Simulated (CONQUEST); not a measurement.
Crystal: TaS2.

```
Ta S
1.0
     3.33852    0.00000    0.00000
     0.00000    5.78249    0.00000
     0.00000    0.00000   12.55107
Ta S
4 8
Direct
  0.00000 0.00000 0.25000
  0.50000 0.50000 0.25000
  0.00000 0.00000 0.75000
  0.50000 0.50000 0.75000
  0.00000 0.66667 0.62653
  0.50000 0.16667 0.62653
  0.00000 0.33333 0.12653
  0.50000 0.83333 0.12653
  0.00000 0.33333 0.37347
  0.50000 0.83333 0.37347
  0.00000 0.66667 0.87347
  0.50000 0.16667 0.87347
```

The cell is a database's computed one.

| Item | Value |
| --- | --- |
| Program | CONQUEST 1.3 |
| Task | single point |
| Functional | PBE |
| Potentials or basis | PseudoDojo NC PBE, SZ, grid cutoff 120 Ha |
| k mesh | 7 × 4 × 2 |
| Occupations | fermi-dirac, width 0.05 eV |
| Spin | no spin polarisation |

On this cell: pressure 10.0 GPa; largest force 1.775 eV/Å; band gap on the k mesh none (metal or under the smearing width).

The same run follows on a disturbed copy (atoms moved at random, drawn with an rms of 0.05 Å):

```
Ta S
1.0
     3.33852    0.00000    0.00000
     0.00000    5.78249    0.00000
     0.00000    0.00000   12.55107
Ta S
4 8
Cartesian
  1.6548 2.8390 3.1167
  3.3241 5.7302 3.1167
  0.0248 0.0006 9.4228
  1.6941 2.8918 9.4228
  0.0218 3.8299 7.8511
  1.6911 0.9387 7.8511
  0.0295 2.0048 1.6249
  1.6988 4.8961 1.6249
  1.6673 4.8089 4.7003
  3.3365 1.9177 4.7003
  1.6315 0.9273 10.9713
  3.3007 3.8185 10.9713
```

Problem. What does the disturbed cell give?

Solution. The energy (extrapolated to zero smearing) moves by +22.8 meV/atom; pressure 10.6 GPa; largest force 2.898 eV/Å; band gap on the k mesh none (metal or under the smearing width).

Forces on the atoms (eV/Å):
```
Ta   0.458  1.160  1.244
Ta   0.458  1.160  1.244
Ta  -0.481 -0.444 -0.357
Ta  -0.481 -0.444 -0.357
S    0.036  0.177 -1.421
S    0.036  0.177 -1.421
S   -0.404 -0.840 -2.744
S   -0.404 -0.840 -2.744
S   -0.045 -0.328  1.498
S   -0.045 -0.328  1.498
S    0.430  0.277  1.793
S    0.430  0.277  1.793
```

Stress tensor (GPa, compression positive):
```
11.42  0.94  1.45
 0.94  7.24  1.03
 1.45  1.03 13.05
```

Caveats: the atomic basis is small; the basis of atomic orbitals isn't converged, which shifts pressures, moduli and gaps; this functional lacks dispersion, which binds the layers, so the pressure and a relaxed spacing across them are unreliable (some runs); forces of over 1 eV/Å show positions far from the minimum, so gaps and moduli don't describe the material at rest (some runs).

Timing: of two timed runs behind this (PBE single point), the shorter took 39 s of wall time and the longer 46 s, on one thread of Intel Xeon 6975P-C (Granite Rapids). Launch command: `Conquest`. The hosts were shared, so the times are rough.
